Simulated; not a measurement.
Method: DFT PBE, scalar-relativistic, plane waves, PAW. All cells share a 420 eV cutoff and Γ-centred k meshes spaced at most about 0.3 Å⁻¹ (about 0.25 or finer for metals, 2π included). No spin polarisation.

Each guess is relaxed in cell and atoms at zero pressure, on a coarse mesh first where it starts far from rest and then on a converged one. The steps can't lower the symmetry of the start, but it can rise. Energies are static (0 K, no zero-point motion).

Two unrelaxed guesses for MgI2:

A.

```
Mg I
1.0
     5.77655    0.00000    0.00000
    -2.88827    5.00264    0.00000
     0.00000    0.00000    3.68830
Mg I
1 2
Direct
  0.00000 0.00000 0.00000
  0.66667 0.33333 0.50000
  0.33333 0.66667 0.50000
```

B.

```
Mg I
1.0
     4.67281    0.00000    0.00000
     0.00000    4.67281    0.00000
     0.00000    0.00000    6.60835
Mg I
1 2
Direct
  0.00000 0.00000 0.00000
  0.50000 0.00000 0.25000
  0.00000 0.50000 0.75000
```

Question: Where do they end, and which end is lower?

Answer: B ends lower, by 1.22 eV/atom. A: P6/mmm at 35.5 Å³/atom → P6/mmm at 36.5 Å³/atom; B: P-4m2 at 48.1 Å³/atom → P-4m2 at 47.4 Å³/atom. Counting I atoms around Mg (those within 1.25 times the shortest such distance or 1.15 times the sum of covalent radii; the shortest distance is added where it is long for a bond), the end of A has Mg 12 from 3.8 Å and the end of B has Mg 4. End of A. Conventional cell: a = 5.690 Å, c = 3.903 Å. Mg is surrounded by 12 I at 3.82 Å and 2 Mg at 3.90 Å; I is surrounded by 3 I at 3.28 Å, 6 Mg at 3.82 Å and 2 I at 3.90 Å. End of B. Conventional cell: a = 4.398 Å, c = 7.350 Å. Mg is surrounded by 4 I at 2.77 Å; I has 2 Mg at 2.77 Å.

Shaken at random and relaxed again, the end of A falls into the end of B, 1.22 eV/atom lower, so it is a saddle point or a shallow minimum. Shaken at random and relaxed again, the end of B came back. Neither end is the lowest form computed: that has the cadmium iodide type, space group P-3m1 (No. 164), is reached from a measured cell (COD) and lies 40 meV/atom below the better end. Weakly bound directions are ill-defined at this level, which has no dispersion term (P-4m2), and this can change margins and order among such cells. Spin–orbit coupling, which can matter for I, is left out. Some structure types and database cells were kept out of the candidates from the start, so a known form may be missing.
